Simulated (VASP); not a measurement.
# HgSe: restarted molecular dynamics, 2 variants

HgSe, F-43m (no. 216), 8 atoms in the cell. PBE, molecular dynamics; PAW potentials Hg, Se (PBE set).

| Restart from | Temperature at the end (K) | The same without a restart (K) | Potential energy at the end (eV/atom) | The same without a restart (eV/atom) | Electronic steps in the first step after the restart | Time (s) |
|---|---|---|---|---|---|---|
| CONTCAR with velocities, WAVECAR read | 1087.0 | 1087.0 | -1.90561 | -1.90560 | 4 | 168 |
| CONTCAR with velocities, no WAVECAR | 1087.0 | 1087.0 | -1.90561 | -1.90560 | 14 | 171 |

Limits: 180 fs of 8 atoms are too short for converged averages.

## Input of the first row

INCAR.step1:
```
SYSTEM = HgSe
ALGO = Normal ; ANDERSEN_PROB = 0.0
EDIFF = 1E-6 ; ENCUT = 240
GGA = PE ; IBRION = 0
ISIF = 2 ; ISMEAR = 0
ISYM = 0 ; KPAR = 2
LASPH = .True. ; LCHARG = .False.
LREAL = Auto ; LWAVE = .True.
MDALGO = 1 ; NELM = 60
NELMIN = 4 ; NSW = 30
POTIM = 3.0 ; PREC = Normal
RANDOM_SEED = 370540 0 0 ; SIGMA = 0.05
TEBEG = 1600
```

INCAR.step2, as INCAR.step1 but for:
```
- LWAVE = .True.
+ LWAVE = .False.
```

KPOINTS:
```
k-points
0
Monkhorst-Pack
  2 2 2
```

POSCAR.step1:
```
HgSe
1.0
    6.0780000000      0.0000000000      0.0000000000
    0.0000000000      6.0780000000      0.0000000000
    0.0000000000      0.0000000000      6.0780000000
Hg Se
4 4
Direct
    0.0000000000      0.0000000000      0.0000000000
    0.0000000000      0.5000000000      0.5000000000
    0.5000000000      0.0000000000      0.5000000000
    0.5000000000      0.5000000000      0.0000000000
    0.2500000000      0.2500000000      0.2500000000
    0.2500000000      0.7500000000      0.7500000000
    0.7500000000      0.2500000000      0.7500000000
    0.7500000000      0.7500000000      0.2500000000
```

Commands (each step's output is kept before the next begins):
```
cat potpaw_PBE.64/Hg/POTCAR potpaw_PBE.64/Se/POTCAR > POTCAR
cp INCAR.step1 INCAR
cp POSCAR.step1 POSCAR
mpirun -np 2 vasp_std > vasp.out
cp CONTCAR POSCAR
cp INCAR.step2 INCAR
mpirun -np 2 vasp_std > vasp.out
```

Changes of the last row against the first:
```
(step 1)
- LWAVE = True
+ LWAVE = False
```

VASP 6.6.1 took 168 s on 2 cores (AMD EPYC 7R13 (Zen 3)), a shared host.
